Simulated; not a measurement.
**All-electron card of Hf$_{2}$Au**

```
CELL_PARAMETERS angstrom
-1.61208 1.61208 5.82026
1.61208 -1.61208 5.82026
1.61208 1.61208 -5.82026
ATOMIC_POSITIONS crystal
Hf 0.66190 0.66190 0.00000
Hf 0.33810 0.33810 0.00000
Au 0.00000 0.00000 0.00000
```

Atom numbers follow the list: Hf1, Hf2, Au3.

Structure from Materials Project entry mp-30383 (possibly hypothetical), not relaxed further.

Spin polarisation is left out, and whether a magnetic state lies lower isn't shown here.

No spin–orbit coupling, which matters for the heavy atoms here.

Level of theory: DFT, LDA, all-electron LAPW, scalar-relativistic.

The runs use a Γ-centred 16×16×16 k mesh, Fermi–Dirac smearing of 0.05 eV, basis error target 1 meV/atom, no spin polarisation.

```json
{
  "Density of states at the Fermi level (0.2 eV bin)": "1.17 states/eV per cell",
  "Largest force": "0.020 eV/Å on Hf1",
  "Stress xx, yy, zz (compression positive)": "-6.28, -6.28, -6.73 GPa",
  "Löwdin charges (with 0.36 e of the cell spilling out of the atomic basis, so their sizes and signs hang on that basis)": "Hf1 -0.03, Au3 0.41 e",
  "Volume per atom": "20.17 Å³"
}
```

Problem. Pressure at this cell: what does the calculation give?

Solution. -64.3 kbar.

Problem. Predict this quantity. Band gap.

Solution. none: with an odd electron count and no spin polarisation the bands can't all be full, a metal in this set-up (spin order or a larger cell could open a gap).

Cost: the run behind this (3 atoms in its input) took 4.2 min of wall time on one thread of Intel Xeon 6975P-C (Granite Rapids). The command was `dft run input.yaml --threads 1 --pin off --max-ram 4096MiB --backend cpu --events-out ev --progress --plain --runs-dir out`. The host was shared, so the time is rough. The program was a development build.
